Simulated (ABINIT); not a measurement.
Crystal: AsP.

```
As P
1.0
     1.84263    1.06384    3.32627
    -1.84263    1.06384    3.32627
     0.00000   -2.12769    3.32627
As P
1 1
Direct
  0.77252 0.77252 0.77252
  0.22748 0.22748 0.22748
```

The cell comes from a database or a generator and needn't be the stable form of this composition.

- Program: ABINIT 10.8.3 (patched build)
- Task: single point
- Functional: PBE
- Potentials or basis: JTH PAW PBE v2.0
- Cutoff: 544 eV
- k mesh: 9 × 9 × 9
- Occupations: fermi-dirac, width 0.05 eV
- Spin: no spin polarisation

On this cell: pressure -0.3 GPa; largest force 0.023 eV/Å; band gap on the k mesh none (metal or under the smearing width).

The same run follows on a disturbed copy (atoms moved at random, drawn with an rms of 0.05 Å):

```xyz
2
Lattice="1.8426 1.0638 3.3263 -1.8426 1.0638 3.3263 0.0000 -2.1277 3.3263" Properties=species:S:1:pos:R:3 pbc="T T T"
As    0.0003    0.0241    7.7378
P     0.0077   -0.0259    2.2883
```

What does the disturbed cell give?

The energy (extrapolated to zero smearing) moves by +2.9 meV/atom; pressure 0.0 GPa; largest force 0.245 eV/Å; band gap on the k mesh none (metal or under the smearing width).

Forces in eV/Å, atoms in the order of the input:
```
As   0.027 -0.226 -0.093
P   -0.027  0.226  0.093
```

Stress tensor (GPa, compression positive):
```
-0.61 -0.01 -0.15
-0.01 -0.16  1.12
-0.15  1.12  0.73
```

Time and hardware: of two timed runs behind this (PBE single point; inputs of 2 atoms), the shorter needed 46 s of wall time and the longer 3.4 min, on one thread of Arm Neoverse V1. Launch command: `abinit run.abi > log 2>&1`. The hosts were shared, so the times are rough.
